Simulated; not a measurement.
Input and command of a plane-wave DFT calculation:

```yaml
crystal:
  lattice:
    - [3.0038450709, 0.0, 0.0]
    - [0.0, 3.0038450709, 0.0]
    - [0.0, 0.0, 2.8638600579]
  atoms:
    - { symbol: Ti, position: [0.5, 0.5, 0.5] }
    - { symbol: Fe, position: [0.0, 0.0, 0.0] }
basis:
  ecutwfc: 420
kpoints:
  mp_grid: { grid: [18, 18, 18] }
hamiltonian:
  xc: pbesol
scf:
  occupations: { method: gaussian, width: 0.1 }
output:
  forces: true
  stress: true
  eigenvalues: true
  write_density: true
  write_potential: true
  elf: true
  volumetric_format: npy
relax:
  adjacent_minimum: "off"
  f_tol: 0.008
  max_steps: 40
  cell: { stress_tol: 0.015, fix: [a, b, gamma] }
```

```bash
dft run input.yaml --threads 1 --pin off --max-ram 2560MiB --backend cpu --events-out ev --progress --plain --runs-dir out
```

Processor: Arm Neoverse V2, 1 thread, on a host shared with other jobs.

Task: Estimate time, memory and problem size.

Result: About 52 s on 1 thread of Arm Neoverse V2, on a shared host, peak memory 0.54 GiB. It solves 18 bands at 550 k points (the mesh reduced by symmetry) with about 489 plane waves (on the last cell), in 28 SCF iterations over 4 ionic steps.
